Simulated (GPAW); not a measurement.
Runs of GPAW 26.7.0 on GaP. The structure is hexagonal, space group P6_3mc (No. 186). Conventional cell: a = 3.842 Å, b = 3.842 Å, c = 6.333 Å, α = 90.00°, β = 90.00°, γ = 120.00°. Around Ga (site symmetry 3m) lie 4 P at 2.36 to 2.37 Å. P (site symmetry 3m) is surrounded by 4 Ga at 2.36 to 2.37 Å. Measurements of this composition are mostly on another form, of space group No. 216.

```csv
task,level,potentials or basis,cell,smearing,eigensolver,optimizer,fmax,max steps,convergence,gap on the mesh (eV),pressure (GPa),relaxed volume (Å³/atom),largest force (eV/Å)
relaxation of cell and atoms,BLYP+D3(BJ),"PAW data sets generated in the run's folder for this functional, pw",relaxed,fermi-dirac 0.05 eV,davidson,LBFGS,0.01 eV/Å,100,density=1e-05 forces=0.0001,1.39,0.0,20.67,-
relaxation of cell and atoms,BLYP+D4,"PAW data sets generated in the run's folder for this functional, pw",relaxed,fermi-dirac 0.05 eV,davidson,BFGS,0.02 eV/Å,100,density=1e-05 forces=0.0001,(a),0.0,20.57,-
single point,PBE,"GPAW PAW data sets (gpaw-data 1.2.1), pw",as given,gaussian 0.03 eV,-,-,-,-,-,1.41,4.5,-,0.01
single point,PBE,"GPAW PAW data sets (gpaw-data 1.2.1), pw",as given,gaussian 0.029 eV,-,-,-,-,-,1.41,4.5,-,0.01
```

Alike in all rows: no spin polarisation; k mesh 8 × 8 × 4; cutoff (eV) 600.

Q: Fill in the values left out.

A: (a) 1.40.

Caveats: the data sets keep Ga 3d, Li 1s and Be 1s frozen, and some such compounds lay over 1.5 % in volume off other programs; the real-space grid changes only in steps as the cell moves (some runs).

A k mesh can miss the band edges, and the runs leave out spin-orbit coupling on Ga.

Wall-clock times with 4 atoms in the input: PBE single point (2 runs), 23 s each; BLYP+D3(BJ) cell relaxation, 1.8 min; BLYP+D4 cell relaxation, 2.7 min. They ran on one thread of Arm Neoverse V2. The times give a sense of scale, and aren't a controlled comparison. The hosts were shared with other jobs, which can slow a run.
